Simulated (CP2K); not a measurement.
The system is TaRu.

```xyz
2
Lattice="3.1870 0.0000 0.0000 0.0000 3.1870 0.0000 0.0000 0.0000 3.1870" Properties=species:S:1:pos:R:3 pbc="T T T"
Ta    1.5935    1.5935    1.5935
Ru    0.0000    0.0000    0.0000
```

Base run:

* Program: CP2K 2026.2
* Functional: PBEsol
* Potentials or basis: POTENTIAL_UZH Ta GTH-PBE-q13, Ru GTH-PBE-q16; TZVP-MOLOPT-PBE-GTH basis
* Density cutoff: 9184 eV
* k mesh: 8 × 8 × 8
* Occupations: fermi-dirac, width 0.05 eV
* Spin: no spin polarisation

Its results: band gap on the k mesh none (metal or under the smearing width); pressure -10.1 GPa.

Problem. The run is repeated on the same cell with these changes: functional from PBEsol to HLE16. What comes out?

Solution. Band gap on the k mesh none (metal or under the smearing width); pressure -49.1 GPa.

Caveats: the potentials were made for another functional, which shifts forces and pressure; the basis of atomic orbitals isn't converged, which shifts pressures, moduli and gaps; spin-orbit coupling is left out, which moves the levels of the heavy elements (some runs); the potentials were made for a functional far from this one (some runs); the cell as given lies far from equilibrium (some runs).

Wall times with 2 atoms in the input: HLE16 single point, 65 s; PBEsol band structure, 66 s. They ran on one thread of Intel Xeon Platinum 8488C (Sapphire Rapids). Launch command of the longer: `OMP_NUM_THREADS=1 cp2k.psmp -i taru_bands.inp -o taru_bands.out`. Each time covers all that its run computed. The hosts were shared with other jobs, which can slow a run.
